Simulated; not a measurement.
In2Ni3S2:

```
In Ni S
1.0
     2.68884    1.55240    4.49403
    -2.68884    1.55240    4.49403
     0.00000   -3.10481    4.49403
In Ni S
2 3 2
Direct
  0.00000 0.00000 0.00000
  0.50000 0.50000 0.50000
  0.00000 0.00000 0.50000
  0.00000 0.50000 0.00000
  0.50000 0.00000 0.00000
  0.27692 0.27692 0.27692
  0.72308 0.72308 0.72308
```

The cell is a database's computed one.

Program: an electronic-structure code. Alike in all runs: task single point; level PBE; potentials or basis built-in PAW; cell as given; k mesh 6 × 6 × 6; cutoff (eV) 420; smearing fermi-dirac 0.05 eV. Hardware: 4 threads of Arm Neoverse V1, on a shared host.

Q: Order these runs on this cell by their wall time, lowest first.
A. spin collinear, ferromagnetic start
B. spin off
C. spin collinear, random start

A: B (5.5 s), A (12 s), C (130 s).

Caveats: the starting moments weren't kept (some runs).
